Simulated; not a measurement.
A plane-wave DFT run (scalar-relativistic PAW potentials unless the input names others): input and command.

```yaml
crystal:
  lattice:
    - [2.9989746325, 0.0, 0.0]
    - [0.0, 2.9989746325, 0.0]
    - [0.0, 0.0, 2.9989746325]
  atoms:
    - { symbol: Ti, position: [0.5, 0.5, 0.5] }
    - { symbol: Os, position: [0.0, 0.0, 0.0] }
basis:
  ecutwfc: 420
kpoints:
  mp_grid: { grid: [14, 14, 14] }
hamiltonian:
  xc: pbe
scf:
  occupations: { method: gaussian, width: 1.0 }
  max_iter: 80
output:
  forces: true
  eigenvalues: true
  stress: true
```

```bash
dft run input.yaml --threads 1 --pin off --max-ram 2560MiB --backend cpu --events-out ev --progress --plain --runs-dir out
```

Abridged log:
```
band count auto-derived: 20 (N_el = 28.0; filled up to band 14; 18 by the electrons, moments and atoms)
Pseudopotentials: kind: paw
Pseudopotential: Ti, paw, valence charge 12, recommended cutoff 420 eV (normal)
Pseudopotential: Os, paw, valence charge 16, recommended cutoff 420 eV (normal)
Functional definition: PBE
Crystal: 2 atoms, lattice volume = 26.972 Å³
Basis set: ecut = 420 eV, 515 PW (Γ), exchange–correlation on 48×48×48 points (8 copies of the dense FFT grid, shifted against one another)
Bands: 20, of which v1, the nominal top of the filled ones, is band 14 counted from 1 (13 counted from 0)
Symmetry: 48 space group operations
Space group: Pm-3m (ITA 221), of the structure as read, at distance tolerance 3.0e-5 Å
k-points: 120 of 2744
Initial density: superposition of atomic densities (neutral atoms: chi_scale 0, normalization atom), corrected by the library's trained network
Initial wavefunctions: pseudopotential atomic-orbital guess
Functional: x = pbe(κ = 0.804, μ = 0.21951497), c = pbe(β = 0.06672455)
SCF iter   1: F=—  HF=-13885.561698 eV  |F-HF|=—  |Δ(HF+E_count)|=         —  Δρ=5.87e-3  dr2=1.35e-2  ethr=1.77e-3  ⟨swp⟩=4.4  Hψ=8720  notcnv=0
SCF iter   2: F=—  HF=-13885.561212 eV  |F-HF|=—  |Δ(HF+E_count)|=   4.86e-4  Δρ=4.48e-3  dr2=8.62e-3  ethr=4.81e-5  ⟨swp⟩=1.0  Hψ=3360  notcnv=0
SCF iter   3: F=—  HF=-13885.560110 eV  |F-HF|=—  |Δ(HF+E_count)|=   1.10e-3  Δρ=7.91e-4  dr2=1.42e-4  ethr=3.08e-5  ⟨swp⟩=1.1  Hψ=2420  notcnv=0
SCF iter   4: F=—  HF=-13885.560070 eV  |F-HF|=—  |Δ(HF+E_count)|=   3.99e-5  Δρ=1.97e-4  dr2=1.99e-6  ethr=5.06e-7  ⟨swp⟩=2.5  Hψ=4182  notcnv=0
SCF iter   5: F=—  HF=-13885.560080 eV  |F-HF|=—  |Δ(HF+E_count)|=   9.90e-6  Δρ=1.07e-5  dr2=1.17e-8  ethr=7.11e-9  ⟨swp⟩=2.1  Hψ=3694  notcnv=0
SCF iter   6: F=-13885.560080 eV  HF=-13885.560080 eV  |F-HF|=5.13e-10  |Δ(HF+E_count)|=   5.35e-9  Δρ=1.55e-6  dr2=7.08e-10  ethr=4.18e-11  ⟨swp⟩=1.5  Hψ=7287  notcnv=0
SCF 1 converged in 6 iterations: F = -13885.560080 eV  dr2 = 7.08e-10
SCF converged after 6 iterations
Free energy (F): -13885.560080 eV
Harris-Foulkes:  -13885.560080 eV  (|F-HF|=5.13e-10)
Internal energy: -13885.116846 eV  (E = F + TS)
E sigma→0 (E₀):  -13885.338463 eV
Entropy (-TS):   -0.443234 eV (-221.617 meV/atom)
Fermi energy:    22.338711 eV
--- Forces (eV/Å), atoms counted from 1 ---
  atom   1  Ti     0.00000000     0.00000000     0.00000000
  atom   2  Os     0.00000000     0.00000000     0.00000000
--- Stress (GPa, compression-positive) ---
       29.251361       0.000000       0.000000
        0.000000      29.251361       0.000000
        0.000000       0.000000      29.251361
  P = ⅓ Tr σ = 29.2514 GPa (292.514 kbar)
```

Task: What is wrong with this input?

Result: The fault is a smearing of electronvolts (scf.occupations: {"method": "gaussian", "width": 0.1} → {"method": "gaussian", "width": 1.0}, the first being the value of the sound run). Setting it back cures it. The run converged all the same, with an energy at zero smearing 31.53 meV/atom above the reference's, pressure 29.25 GPa, largest force 0.000 eV/Å, no gap on the mesh, so convergence alone doesn't show that an input is right. A reference run from the same start on usual settings converged with pressure 28.41 GPa, largest force 0.000 eV/Å, no gap on the mesh.

Time: 3.2 s on 1 thread of Arm Neoverse V1 (shared host), peak memory 0.34 GiB.